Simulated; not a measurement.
Ni3Sn: a faulty run and its cure

The input below was meant for crystalline Ni3Sn, with PBE, plane waves and PAW.

```yaml
crystal:
  lattice:
    - [4.22470335, 0.0, 0.0]
    - [0.0, 5.27822197, 0.0]
    - [0.0, 0.0, 4.4973683]
  atoms:
    - { symbol: Ni, position: [0.4867014458, 0.7374279324, 0.834445077] }
    - { symbol: Ni, position: [0.5177867468, 0.2642784548, 0.814342972] }
    - { symbol: Ni, position: [0.0213354607, 0.785636083, 0.1496456262] }
    - { symbol: Ni, position: [0.0073464481, 0.230317552, 0.1455490459] }
    - { symbol: Ni, position: [0.0129892704, 0.469260291, 0.676159297] }
    - { symbol: Ni, position: [0.4874912399, -0.0083305531, 0.3134401632] }
    - { symbol: Sn, position: [0.50294369, 0.493552748, 0.3169159591] }
    - { symbol: Sn, position: [-0.0235825685, -0.0016123936, 0.6873415262] }
basis:
  ecutwfc: 420
kpoints:
  mp_grid: { grid: [6, 4, 4] }
hamiltonian:
  xc: pbe
scf:
  occupations: { method: gaussian, width: 0.1 }
output:
  forces: true
  stress: true
  eigenvalues: true
relax:
  adjacent_minimum: "off"
  f_tol: 0.005
  max_steps: 2
  cell: { stress_tol: 0.05 }
```

Command:

```bash
dft run input.yaml --threads 2 --pin off --max-ram 5120MiB --backend cpu --events-out ev --progress --plain --runs-dir out
```

From the log (HF is the Harris–Foulkes energy, dr2 the density residual in eV):

```text
Pseudopotential: Sn, paw, valence charge 14, recommended cutoff 420 eV (normal)
Crystal: 8 atoms, lattice volume = 100.286 Å³
Basis set: ecut = 420 eV, 1981 PW (Γ), exchange–correlation on 60×72×64 points (8 copies of the dense FFT grid, shifted against one another)
Bands: 82, of which v1, the nominal top of the filled ones, is band 68 counted from 1 (67 counted from 0)
Symmetry: 1 space group operations
Space group: P1 (ITA 1), of the structure as read, at distance tolerance 4.6e-5 Å
k-points: 52 of 96 (time reversal used)
Initial density: superposition of atomic densities, corrected by the library's trained network
SCF iter   1: HF=-47087.257397 eV  Δρ=9.19e-3  dr2=6.43e-2
SCF iter   2: HF=-47087.253425 eV  Δρ=3.71e-3  dr2=1.23e-2
SCF iter   3: HF=-47087.252929 eV  Δρ=7.13e-4  dr2=7.44e-4
SCF iter   4: HF=-47087.252926 eV  Δρ=2.23e-4  dr2=3.99e-5
   ...
SCF 1 converged in 8 iterations: F = -47087.252936 eV  dr2 = 1.61e-8
relax step   1: F+E_penalty+E_count = -47087.25293641 eV  Δ(F+E_penalty+E_count) = +0.000e0 eV  max|allowed force component| = 2.562e0 eV/Å  Δτ_max = 0.0000 Å  P = +11.283 GPa  Ω = 100.286 Å³  (8 SCF iters, dr2 threshold 1.00e-7 eV, accepted)
Crystal: 8 atoms, lattice volume = 103.002 Å³
Basis set: ecut = 420 eV, 2025 PW (Γ), exchange–correlation on 60×72×64 points (8 copies of the dense FFT grid, shifted against one another)
Initial density: handed on by an earlier stage of this run
SCF iter  10: HF=-47087.832615 eV  Δρ=1.27e-6  dr2=1.84e-9
SCF iter  11: HF=-47087.832615 eV  Δρ=6.70e-7  dr2=4.12e-10
SCF iter  12: F=-47087.832615 eV  HF=-47087.832615 eV  Δρ=1.74e-7  dr2=4.54e-11
SCF 2 converged in 12 iterations: F = -47087.832615 eV  dr2 = 4.54e-11
relax step   2: F+E_penalty+E_count = -47087.83261454 eV  Δ(F+E_penalty+E_count) = -5.797e-1 eV  max|allowed force component| = 1.199e0 eV/Å  Δτ_max = 0.0824 Å  P = +3.423 GPa  Ω = 103.002 Å³  energy of the carried Pulay correction = -1.966e-3 eV  (12 SCF iters, accepted)
Step failed. What follows is not a result of the run: it is the report of the last solve that finished, which converged after 12 SCF iterations.
Free energy (F): -47087.832615 eV
E sigma→0 (E₀):  -47087.820277 eV
Entropy (-TS):   -0.024675 eV (-3.084 meV/atom)
Fermi energy:    17.602083 eV
--- Forces (eV/Å), atoms counted from 1 ---
  atom   1  Ni     0.28853659     0.15015592    -0.25067873
  atom   2  Ni    -0.43491593    -0.45095316     0.28534252
  atom   3  Ni    -0.63667984    -1.19869166     0.44211796
  atom   4  Ni    -0.06376319     0.71560070     0.52266415
  atom   5  Ni    -0.10291115     0.71990028    -0.02963865
  atom   6  Ni     0.44379606     0.26934476    -0.08063266
  atom   7  Sn     0.11629455     0.02139216     0.01708609
  atom   8  Sn     0.38964315    -0.22674833    -0.90625991
--- Stress (GPa, compression-positive) ---
        2.466222       0.083511       0.015327
        0.083511       3.998787      -0.266653
        0.015327      -0.266653       3.460196
  P = ⅓ Tr σ = 3.3084 GPa (33.084 kbar)
```

Question: What is the cause?
A. Starting moments far too small
B. Cartesian positions typed as fractional ones
C. A relaxation cut at too few steps
D. An atom left out of the cell, with fixed occupations
E. Lattice vectors converted from bohr twice

Answer: C. Forces or stress still stood over their tolerances at the last step allowed. The cure is more steps.

The change to the input:

```diff
 relax:
-  max_steps: 2
+  max_steps: 100
```

With the mended input the run converges and gives no gap, a pressure of 0.01 GPa.

Time of the mended run: 4.6 min on 2 threads of Intel(R) Xeon(R) Processor @ 2.70GHz, with other jobs on the host, peak memory 0.67 GiB.